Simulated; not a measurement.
Runs of the program on TePt. The structure is trigonal, space group R-3m (No. 166). Conventional cell: a = 3.963 Å, b = 3.963 Å, c = 19.983 Å, α = 90.00°, β = 90.00°, γ = 120.00°. Pt (site symmetry 3m) is surrounded by 3 Te at 2.59 Å and 3 Pt at 2.72 Å. Around Te (site symmetry 3m) lie 3 Pt at 2.59 Å.

```csv
task,level,U,cell,k mesh,cutoff (eV),points for each segment of the path,hubbard projectors,double counting,gap on the mesh (eV),pressure (GPa),relaxed volume (Å³/atom),largest force (eV/Å)
phonons,PBEsol,-,as given,8 × 8 × 8,420,-,-,-,none,-,-,-
band structure,r2SCAN,-,as given,8 × 8 × 8,500,14,-,-,none,2.6,-,(b)
band structure,PBEsol+U,Pt d U = 4 eV,as given,8 × 8 × 8,420,14,ortho-atomic (the default),fll (the default),none,-0.3,-,0.15
relaxation of cell and atoms,BLYP,-,relaxed,8 × 8 × 8,420,-,-,-,-,0.0,27.12,-
phonons,LDA,-,as given,6 × 6 × 6,420,-,-,-,none,-,-,-
relaxation of cell and atoms,PBEsol+D4,-,relaxed,8 × 8 × 8,420,-,-,-,none,0.0,21.68,-
band structure,PBEsol+U,Pt d U = 8 eV,as given,8 × 8 × 8,420,14,ortho-atomic (the default),fll (the default),none,0.3,-,(a)
```

Alike in all rows: potentials or basis built-in PAW; no spin polarisation; smearing fermi-dirac 0.05 eV.

Question: Fill in the values left out.

Answer: (a) 0.22; (b) 0.12.

Caveats: the PAW data sets come from PBE, with cores solved anew for the run's functional, which leaves a small shift of forces and pressure; U without spin polarisation on a metal has little footing (some runs); the U is typed as a test and isn't derived for this compound (some runs); the plane-wave basis is chosen anew once the cell has moved, so the energies of steps on either side of that aren't comparable (some runs); the potentials were made for another functional, which shifts forces and pressure (some runs); the volume moved by over 15 % (some runs); the volume moved by +20 % from the deposited cell, more than functionals usually miss (some runs).

A k mesh can miss the band edges, and the runs leave out spin-orbit coupling on Pt, Te.

A gap of «none» marks a metal or a gap under the smearing width.

Not every run made on this cell is shown here.

Wall times: PBEsol+U band structure (2 runs, 4 atoms), 15 to 17 s each; r2SCAN band structure (4 atoms), 21 s; PBEsol+D4 cell relaxation (4 atoms), 42 s; BLYP cell relaxation (4 atoms), 48 s; LDA phonon run, 60 s; PBEsol phonon run, 2.9 min. They ran on 2 threads of various AMD EPYC, Arm Neoverse and Intel Xeon processors. Launch command: `dft run input.yaml --threads 2 --pin off --max-ram 5632MiB --backend cpu --events-out ev --progress --plain --runs-dir out`. Each time covers all that its run computed. The hosts were shared, and the program was a development build.
